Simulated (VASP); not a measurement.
Input of a VASP 6.6.1 run:

File run.py:

```python
from ase.calculators.vasp import Vasp
from ase.dft.bandgap import bandgap
from ase.io import read

atoms = read('ZnO.cif')
calc = Vasp(
    directory='calc',
    xc='pbesol',
    pp='PBE',
    setups={'base': 'minimal', 'O': '_s'},
    prec='Accurate',
    encut=400,
    ediff=1e-06,
    ismear=-1,
    sigma=0.1,
    lreal=False,
    lasph=True,
    nelm=80,
    algo='Normal',
    isif=2,
    lwave=False,
    lcharg=False,
    kpts=[10, 10, 10],
    gamma=True,
)
atoms.calc = calc

print('energy (eV):', atoms.get_potential_energy())
print('free energy (eV):', atoms.get_potential_energy(force_consistent=True))
print('forces (eV/A):')
print(atoms.get_forces())
print('stress (eV/A^3, Voigt):', atoms.get_stress())
print('Fermi level (eV):', calc.get_fermi_level())
gap, top, bottom = bandgap(calc)
print('band gap (eV):', gap, 'from (spin, k, band)', top, 'to', bottom)
```

The input ZnO.cif:

```cif
data_ZnO
_cell_length_a 3.07009402
_cell_length_b 3.09398136
_cell_length_c 3.02749154
_cell_angle_alpha 63.46701266
_cell_angle_beta 62.23143480
_cell_angle_gamma 62.28635133
_space_group_name_H-M_alt 'P1'
_space_group_name_Hall 'P 1'
_space_group_IT_number 1
loop_
_space_group_symop_operation_xyz
'x,y,z'
loop_
_atom_site_label
_atom_site_type_symbol
_atom_site_symmetry_multiplicity
_atom_site_Wyckoff_symbol
_atom_site_fract_x
_atom_site_fract_y
_atom_site_fract_z
_atom_site_occupancy
Zn1 Zn 1 a 0.9845877400 0.0168589400 0.9781076000 1
O1 O 1 a 0.5154122600 0.4831410600 0.5218924000 1
```

Potentials or basis: VASP PAW PBE potentials, release 64 (Zn, O_s).

Run with:

```sh
$ python run.py
```

Question: Predict the pressure.

Answer: -13.5 GPa.

Question: Estimate the largest force.

Answer: 0.222 eV/Å.

Question: Estimate the band gap on the k mesh.

Answer: 0.33 eV, indirect (least direct gap 1.06 eV).

Forces on the atoms (eV/Å):
```
Zn   0.155 -0.082  0.135
O   -0.155  0.082 -0.135
```

Caveat: the PAW data sets were made with another functional, which shifts forces and pressure a little. A k mesh can miss the band edges.

Cost: the PBEsol single point behind this (2 atoms in its input) took 30 s of wall time on one MPI rank of Intel Xeon 6975P-C (Granite Rapids). The host was shared, so the time is rough.
